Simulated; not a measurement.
**CaF$_{2}$: energy along a strain**

CaF$_{2}$, P4/mmm, a = 3.697 Å, c = 2.979 Å. This isn't the usual stable structure of the compound. The program: r2SCAN, PAW, 500 eV, Γ-centred 6×6×8 mesh on 3 atoms, Gaussian smearing 0.05 eV; no spin polarisation. Cell vectors (Å): 3.697 0.000 0.000; 0.000 3.697 0.000; 0.000 0.000 2.979. The cell is strained by x per cent times the pattern (1 1 0 0 0 0) in the order xx yy zz yz xz xy (engineering shears), with fractional coordinates held. y is the free energy over the start, V0 = 13.575 Å³/atom. Points with a strain past 8.5 % were computed too (3) and aren't used here.

```
x (%) y (meV/atom)
-7.50        131.77
-5.00         55.28
-2.50         13.14
 0.00          0.00
 2.50             ?
 5.00         43.46
 7.50         93.04
```

Question: Fit y = c2 x² + c3 x³ to the other rows, get the stiffness along the pattern, and predict the missing energy.

Answer: Least squares on the rows shown. y = 1.9944 x² − 0.046012 x³. The clamped-ion stiffness p·C·p = 2 × 19.94 eV × 160.2 / 13.575 Å³ = 471 GPa. At x = 2.50 the fit asked for gives 11.75 meV/atom. The run gave 11.38 meV/atom, so the fit is 0.37 meV/atom too high, within twice the rms miss on the fitted rows (0.36 meV/atom).

Cost: 10 runs of about 1.3 core-minutes in all, on Intel Xeon Processor @ 2.50GHz (Skylake/Cascade Lake) (shared hosts).